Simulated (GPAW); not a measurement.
Crystal: BiClO.

```
Bi Cl O
1.0
     3.88551    0.00000    0.00000
     0.00000    3.88551    0.00000
     0.00000    0.00000    7.34890
Bi Cl O
2 2 2
Direct
  0.00000 0.50000 0.67096
  0.50000 0.00000 0.32904
  0.50000 0.00000 0.85280
  0.00000 0.50000 0.14720
  0.50000 0.50000 0.50000
  0.00000 0.00000 0.50000
```

Program: GPAW 26.7.0. Alike in all runs: task band structure; cell as given; cutoff (eV) 800; smearing fermi-dirac 0.05 eV.

**Question.** Order these runs on this cell by their pressure, lowest first.
A. level PBE; potentials or basis PAW data sets generated in the run's folder for this functional, pw; spin off; k mesh 4 × 4 × 3; band points 60
B. level PBEsol; potentials or basis PAW data sets generated in the run's folder for this functional, pw; spin SOC, no magnetisation; k mesh 4 × 4 × 3; band points 80; spin axis theta (degrees) 54.7; spin axis phi (degrees) 45; soc after scf second variation
C. level revPBE; potentials or basis the program's PAW data sets (release 1.2.1) made for this functional, pw; spin off; k mesh 7 × 7 × 4; band points 60

**Answer.** B (-0.5 GPa), A (3.9 GPa), C (6.0 GPa).

Caveats: spin-orbit coupling was added after a scalar SCF, so levels and gaps hold it while energy, forces, pressure and moments don't (some runs).

Wall times with 6 atoms in the input: PBE band structure, 3.2 min on one thread of AMD EPYC 7B13 (Zen 3); PBEsol band structure, 4.1 min on one thread of AMD EPYC 7B13 (Zen 3); revPBE band structure, 5.3 min on one thread of Arm Neoverse V2. Each time covers all that its run computed. The hosts were shared with other jobs.
